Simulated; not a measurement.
## SO2: do energies and stresses tell the same story?

Computed with an electronic-structure code, DFT PBEsol, scalar-relativistic, plane waves, PAW.

Plane waves to 420 eV, a k mesh through Γ of 4×6×6 on the computed 6-atom cell and Gaussian smearing (0.02 eV); no spin polarisation.

Relaxed cell: Aea2, a = 6.074 Å, b = 5.896 Å, c = 6.324 Å, α = 90.00°, β = 90.00°, γ = 90.00°, 6 atoms in the primitive cell.

Energies at zero smearing and pressures from the stress tensor, at volumes with shape and atoms relaxed:
```tsv
V (Å³/atom)	E − E(first) (meV/atom)	P (GPa)
17.742	0.00	0.358
18.308	-0.94	0.167
18.875	-1.27	0.015
19.441	-1.02	-0.119
20.007	-0.48	-0.214
```

Check P = −dE/dV between neighbouring volumes, and get the bulk modulus from the pressures alone.

With 1 eV/Å³ = 160.2 GPa:
```tsv
middle V (Å³/atom)	−ΔE/ΔV (GPa)	mean P (GPa)
18.025	0.267	0.262
18.591	0.092	0.091
19.158	-0.069	-0.052
19.724	-0.154	-0.166
```

The two differ by 0.018 GPa at most. The mean of two end pressures misses the average over a step by about ΔV² P″/12, up to 0.005 GPa here; with that taken off 0.018 GPa remains, from the finite cutoff, the mesh or the relaxation's tolerance. Around V = 18.875 Å³/atom, the two neighbours give B = −V ΔP/ΔV = 18.875 × 0.286 / 1.132 = 4.8 GPa, against B0 = 4.6 GPa from the Birch–Murnaghan fit of the energies, which describes these points poorly (B0' = 9.5).

The cell holds molecules, and where no dispersion correction was added their binding is poorly described.

Cost: 6 runs of about 10 core-minutes in all, on Arm Neoverse V1 (shared hosts).